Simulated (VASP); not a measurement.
The system is MnO.

```
CELL_PARAMETERS angstrom
0.00000 2.22200 2.22200
2.22200 0.00000 2.22200
2.22200 2.22200 0.00000
ATOMIC_POSITIONS crystal
Mn 0.00000 0.00000 0.00000
O 0.50000 0.50000 0.50000
```

Base run:

- Program: VASP 6.6.1
- Functional: LDA
- Potentials or basis: VASP PAW LDA potentials, release 64 (Mn_pv, O)
- Cutoff: 520 eV
- k mesh: 7 × 7 × 7
- Occupations: gaussian, width 0.05 eV
- Spin: collinear spin, zero start
- Starting moments: [0.0, 0.0] μB
- Hubbard terms: Mn d U = 5 eV

Its results: band gap on the k mesh none (metal or under the smearing width); pressure -38.9 GPa; net moment 1.00 μB per cell.

Problem. After a change of settings the same cell gave: band gap on the k mesh none (metal or under the smearing width); pressure -35.2 GPa; net moment 0.00 μB per cell. Which change was it?
A. spin from collinear spin, zero start to collinear spin, ferromagnetic start; moments at the start from [0.0, 0.0] to [4.0, 0.0]
B. hubbard terms from Mn d U = 5 eV to Mn d U = 7 eV; further incar settings from ALGO = Normal; EDIFF = 1e-06 to ALGO = Fast; EDIFF = 1e-06; NBANDS = 20
C. functional from LDA to r2SCAN; potentials or basis from VASP PAW LDA potentials, release 64 (Mn_pv, O) to VASP PAW PBE potentials, release 64 (Mn_pv, O)

Solution. B.

Caveats: the pressure on the cell as given is tens of GPa; a cell with one magnetic atom can't hold antiferromagnetic order, which such compounds often take (some runs).

Wall time of the runs with 2 atoms in the input: LDA+U single point (4 runs), 5.1 to 12 s each on one MPI rank of Intel Xeon Platinum 8559C (Emerald Rapids); r2SCAN+U single point, 32 s on one MPI rank of Intel Xeon 6975P-C (Granite Rapids). Launch command: `mpirun -np 1 vasp_std > vasp.out`. This isn't a like-for-like benchmark. The hosts were shared, so the times are rough.
